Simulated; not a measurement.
Charge transition levels of the Nb on the Mo site in MoS₂, term by term

These are results of DFT PBE, scalar-relativistic, plane waves, PAW, not measurements. Run with 420 eV cutoff, 2×2×2 k-mesh, shifted by half a step, Gaussian smearing of 0.01 eV, collinear spin in charge 0 alone.

Host crystal, relaxed:

```
Mo S
1.0
     1.59259    0.91948    7.43833
    -1.59259    0.91948    7.43833
     0.00000   -1.83896    7.43833
Mo S
1 2
Direct
  0.99978 0.99978 0.99978
  0.40313 0.40313 0.40313
  0.26309 0.26309 0.26309
```

The Nb on the Mo site was set at (0.000, 0.000, 0.000) of the host cell, in a supercell of 39 sites (850 Å³), relaxed at fixed cell in each charge q. The host's Kohn–Sham gap is 1.45 eV and its static dielectric constant 9.7 (mean). For each charge: the supercell's free energy over the neutral one with q electrons exchanged at the valence band top, F(q) − F(0) + qE_v; the image-charge term; and the term that aligns the potential far from the defect with the host's.

| q | F(q) − F(0) + qE_v (eV) | image charge (eV) | alignment (eV) |
| --- | --- | --- | --- |
| +1 | 0.193 | 0.257 | -0.088 |
| 0 | 0.000 | 0.000 | 0.000 |
| -1 | -0.091 | 0.257 | -0.049 |

Question: Add the terms and find the levels between neighbouring charges, ε(q/q′) = [A(q′) − A(q)]/(q − q′), with and without the two corrections.

Answer: A(q): 0.362 eV for +1, 0.000 eV for 0, 0.117 eV for -1.
```csv
level,corrected (eV over E_v),uncorrected (eV)
(+1/0),-0.36,-0.19
(0/-1),0.12,-0.09
```

As a check, a point charge in a simple cubic cell of this volume has q²αe²/(2εL) = 0.223 q² eV (e² = 14.40 eV Å, α = 2.837, L = 9.47 Å); the shape of the real cell and the anisotropy of ε can change it somewhat. The term grows as q², so it pushes donor levels down and acceptor levels up.

Question: Which of these charges is lowest with the Fermi level at the valence band top, at mid-gap and at the conduction band bottom?

Answer: The line A(q) + qE_F that lies lowest gives the charge: 0 at E_F = 0.00 eV, -1 at E_F = 0.73 eV, -1 at E_F = 1.45 eV. (+1/0) falls outside this Kohn–Sham gap, so the change of charge isn't reached within it; the real gap is usually wider and may hold a localised level, while a level that comes from a carrier in the host's bands only marks the band edge and moves with it. In charge 0 the cell has partly filled levels, from a carrier spread over the host's bands, a defect level that the small cell broadens into a band, or a degenerate defect level that the symmetric start can't split, so the levels beside it are doubtful. In charge +1 the extra carrier may sit in the host's bands, sampled away from their edge; a term of -0.36 eV would put the level beside it at that edge (it also undoes corrections that don't apply to a spread carrier) and isn't included above. Charges beyond those computed could lie lower near the band edges.

Question: The neutral defect forms at -0.28 eV with atoms taken from and returned to the elements. What are the formation energies at those three Fermi levels, and what share of sites would hold the defect at 1200 K with E_F at mid-gap, if the host still stood at that temperature?

Answer: E_f = E_f(0) + A(q) + qE_F = -0.28, -0.89, -1.61 eV. With E_f this low the dilute formula fails: the defect would form in large numbers and pin the Fermi level, or these chemical potentials lie outside the host's range of stability. Both elements stand at their elemental potentials, a limit that the host or competing compounds often put out of reach. The small cell and the narrow Kohn–Sham gap leave errors of tenths of an eV or more.

Among the charges computed, Nb on the Mo site favours the negative state at mid-gap and at the conduction band bottom, as expected of an acceptor. Nb has one valence electron fewer than Mo, so in the formal +4 state it is d¹ where Mo is d². The neutral substituent therefore leaves a hole in the mainly Mo d states at the valence band top, and one added electron fills it. This agrees with the known p-type behaviour of Nb in MoS₂, but the (0/-1) level is too close to the band edge to yield a binding energy for the hole.

The relaxed host has a layer spacing of 7.43833 Å, clearly wider than in real MoS₂, probably because PBE lacks the dispersion attraction between layers. Weaker interlayer coupling lowers the valence states of S p_z and Mo d_z² character at the zone centre and widens the gap. At the true spacing the band edge that serves as the reference for the acceptor level would therefore probably shift.

Run times: 7 of the runs behind this needed 3.3 s to 7.8 min of wall time each (median 65 s), on 1 to 10 threads of various AMD EPYC, Arm Neoverse and Intel Xeon processors (where recorded). For example: PBE single point, 65 s on 4 threads; PBE relaxation (3 runs), 69 s to 7.8 min each on 4 threads. Launch command of the longest: `dft run input.yaml --threads 4 --pin off --max-ram 10240MiB --backend cpu --events-out ev --progress --plain --runs-dir out`. The times give a sense of scale, and aren't a controlled comparison. Some machines were shared with other jobs. The program was a development build.
